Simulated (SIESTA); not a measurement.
**Cd2SeS under changes of volume**

One of the cells (28.584 Å³/atom); the others are scaled copies at fixed shape and fractional positions:

```
Cd Se S
1.0
     4.32611    0.00000    0.00000
    -2.16306    3.74653    0.00000
     0.00000    0.00000    7.05428
Cd Se S
2 1 1
Direct
  0.33333 0.66667 0.00964
  0.00000 0.00000 0.49023
  0.33333 0.66667 0.62575
  0.00000 0.00000 0.12238
```

The cell comes from a database or a generator and needn't be the stable form of this composition.

| Property | Result |
| --- | --- |
| Program | SIESTA 5.4.2 |
| Functional | PBEsol |
| Potentials or basis | PseudoDojo 0.4 standard (PBEsol files) |
| Basis | DZP (energy shift 0.003 Ry; two zetas on semicore shells) |
| Grid cutoff | 800 Ry |
| Energy shift | 0.003 Ry |
| k mesh | 7 × 7 × 4 |
| Occupations | fermi-dirac, width 0.05 eV |
| Spin | no spin polarisation |

```csv
volume (Å³/atom),energy over the lowest point (meV/atom),pressure (GPa),gap on the mesh (eV),largest force (eV/Å)
26.342,0.00,0.4,0.93,0.099
26.902,0.86,-0.8,0.87,0.090
27.463,5.71,-1.9,0.82,0.073
28.584,25.58,-3.7,0.71,0.056
29.144,?,?,?,?
29.705,56.65,-5.1,0.61,0.041
```

**Question.** What does the run at 29.144 Å³/atom give?

**Answer.** Energy over the lowest point 39.99 meV/atom; pressure -4.4 GPa; gap on the mesh 0.66 eV; largest force 0.048 eV/Å.

Worked out: A Birch-Murnaghan fit of order 3 (a polynomial in V^(-2/3)) to the other rows has its minimum at 26.51 Å³/atom with B0 = V·E''(V) = 58 GPa and B' = 4.6 at fixed shape and positions, which overstates the stiffness. It gives 39.86 meV/atom at 29.144 Å³/atom, against the run's 39.99, and -dE/dV = -4.5 GPa, against -4.4. A straight line through the other rows of the gap, of slope -2.66 eV per unit of ln V (its deformation potential), gives 0.66 eV, against the run's 0.66.

Energies are extrapolated to zero smearing.

Caveats: an odd mesh through Γ misses points on the zone boundary, where band edges often lie; the basis of atomic orbitals isn't converged, which shifts pressures, moduli and gaps. Spin-orbit coupling on Cd, Se is left out.

Cost: 6 timed runs behind this (PBEsol single point; inputs of 4 atoms) needed 86 s to 2 min of wall time each (median 98 s), on one thread of Intel Xeon Platinum 8375C (Ice Lake). Launch command of the longest: `siesta < Cd2SeS.fdf > Cd2SeS.out 2>&1`. The hosts were shared with other jobs, which can slow a run.
